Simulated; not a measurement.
One structure, 4 elements: SnO, SnS, SnSe, SnTe

Plane-wave DFT with scalar-relativistic PAW potentials, cutoff 500 eV, Γ-centred meshes chosen by cell and gap, Gaussian smearing with energies taken to zero width. Every cell was relaxed (cell and atoms) in a run of its own, within the symmetry of its start. Functional: r2SCAN.

All members share space group Fm-3m and the same sites; only the element on one set of sites changes (O, S, Se, Te). Members needn't be the stable form of their composition. Energies over the elements, where given, are against the elements' standard states in the same functional (H₂, N₂, O₂ and halogens uncorrected, Hg as a solid). The first member:

Space group Fm-3m (No. 225). a = 5.075 Å, b = 5.075 Å, c = 5.075 Å, α = 90.00°, β = 90.00°, γ = 90.00°
```tsv
atom	site	symmetry	x	y	z
O	4a	m-3m	0.0000	0.0000	0.0000
Sn	4b	m-3m	0.5000	0.0000	0.0000
```

| compound | V (Å³/atom) | a (Å) | gap on mesh (eV) | energy over elements (eV/atom) |
| --- | --- | --- | --- | --- |
| SnO | 16.34 | 5.075 | 0.75 | -0.741 |
| SnS | 24.52 | 5.811 | 0.46 | -0.391 |
| SnTe | 32.33 | 6.371 | 0.13 | -0.262 |

Question: Predict the member with Se.

Answer: V (Å³/atom) 27.24, a (Å) 6.018, gap on mesh (eV) 0.46, energy over elements (eV/atom) -0.411. Interpolating linearly in period between S and Te would give 28.43 Å³/atom (4.4 % too large) and a gap of 0.30 eV, with -0.327 eV/atom over the elements. Over the whole series the volume grows at each step down the group; the gap narrows; binding against the elements is strongest for O.

Spin-orbit coupling is left out, which matters for the bands of heavy elements.

Cost: 8 timed runs behind this (inputs of 2 to 32 atoms) took 13 to 41 s of wall time each (median 22 s), on 1 to 10 threads of various Arm Neoverse and Intel Xeon processors (where recorded). Launch command of the longest: `dft run input.yaml --threads 10 --pin off --max-ram 40960MiB --backend cpu --events-out ev --progress --plain --runs-dir out`. Some hosts were shared, so the times are rough. The program was a development build.
